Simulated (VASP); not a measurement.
A run of VASP 6.6.1 is set up as follows.

INCAR

```
SYSTEM = BaLiF3
PREC     = Accurate       ! precision mode
ENCUT    = 600            ! plane-wave cutoff, eV
EDIFF    = 1E-7           ! SCF threshold, eV
ISMEAR   = 0              ! smearing method
SIGMA    = 0.03           ! smearing width, eV
LREAL    = .FALSE.        ! projectors in reciprocal space
LASPH    = .TRUE.         ! aspherical terms in the spheres
NELM     = 80             ! most SCF steps
ALGO     = Normal         ! electronic algorithm
ISIF     = 3              ! what is computed and relaxed
LWAVE    = .FALSE.        ! write WAVECAR
LCHARG   = .FALSE.        ! write CHGCAR
METAGGA  = R2SCAN         ! meta-GGA
LMIXTAU  = .TRUE.       
IBRION   = 2              ! ionic algorithm
NSW      = 90             ! ionic steps
EDIFFG   = -0.005         ! ionic threshold
```

KPOINTS

```
regular mesh
0
G
  8 8 8
  0 0 0
```

File POSCAR:

```
BaLiF3                                  
1.0
    3.9885816400      0.0000000000      0.0000000000
    0.0000000000      3.9885816400      0.0000000000
    0.0000000000      0.0000000000      3.9885816400
  Ba              Li              F             
     1     1     3
Direct
     0.0000000000000000    0.0000000000000000    0.0000000000000000
     0.5000000000000000    0.5000000000000000    0.5000000000000000
     0.0000000000000000    0.5000000000000000    0.5000000000000000
     0.5000000000000000    0.5000000000000000    0.0000000000000000
     0.5000000000000000    0.0000000000000000    0.5000000000000000
```

Potentials or basis: VASP PAW PBE potentials, release 64 (Ba_sv, Li_sv, F).

Launch:

```sh
$ cat potpaw_PBE.64/Ba_sv/POTCAR potpaw_PBE.64/Li_sv/POTCAR potpaw_PBE.64/F/POTCAR > POTCAR
$ mpirun -np 1 vasp_std > vasp.out
```

(1) Predict the band gap on the k mesh.

## Answers

(1) 7.33 eV, direct.

Caveat: the relaxation stopped at its first step, so nothing moved; spin-orbit coupling is left out, which moves the levels of the heavy elements.

Cost: the r2SCAN cell relaxation behind this (5 atoms in its input) took 96 s of wall time on one MPI rank of Intel Xeon 6975P-C (Granite Rapids). The host was shared, so the time is rough.
